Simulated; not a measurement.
## How far is PAW off for LuTe?

```
Lu Te
1.0
     0.00000    2.98050    2.98050
     2.98050    0.00000    2.98050
     2.98050    2.98050    0.00000
Lu Te
1 1
Direct
  0.00000 0.00000 0.00000
  0.50000 0.50000 0.50000
```

Atom numbers follow the list: Lu1, Te2.

The cell is COD entry 1538178, as deposited and not checked against the literature; nothing was relaxed.

Spin–orbit coupling is left out, though it moves levels of the heavy atoms by tenths of an eV or more.

Levels of theory: DFT, PBEsol, PAW with the program's default frozen-core files, scalar-relativistic; DFT, PBEsol, all-electron PAW with datasets made for the crystal, scalar-relativistic; DFT, PBEsol, all-electron LAPW, scalar-relativistic.

For PAW: a Γ-centred 12×12×12 k mesh, Fermi–Dirac smearing of 0.03 eV, cutoff 420 eV, no spin polarisation; the PAW files were made with PBE, and the program remakes their frozen cores for this functional. The crystal-made all-electron datasets (AE datasets) take a cutoff of 340 eV at this cell. LAPW targets a basis error of 1 meV/atom. The runs share mesh, smearing and spin set-up. Plane-wave (PAW) pressures include the program's estimate of the Pulay term.

Stress and pressure are positive in compression.

Levels count from the Fermi level.

```tsv
quantity	PAW	AE datasets	LAPW
pressure (GPa)	-0.41	-0.39	-0.39
highest filled level at W (eV)	-5.067	-5.067	-5.067
lowest empty level at W (eV)	0.870	0.870	0.870
highest filled level at Γ (eV)	-0.275	-0.274	-0.274
highest filled level at U (eV)	-0.703	-0.703	-0.703
lowest empty level at U (eV)	1.670	1.671	1.671
```

Timing: 3 timed runs behind this (inputs of 2 atoms) took 19 to 36 s of wall time each, on one thread of Arm Neoverse V2. Launch command: `dft run input.yaml --threads 1 --pin off --max-ram 3072MiB --backend cpu --events-out ev --progress --plain --runs-dir out`. The hosts were shared, so the times are rough. The program was a development build.
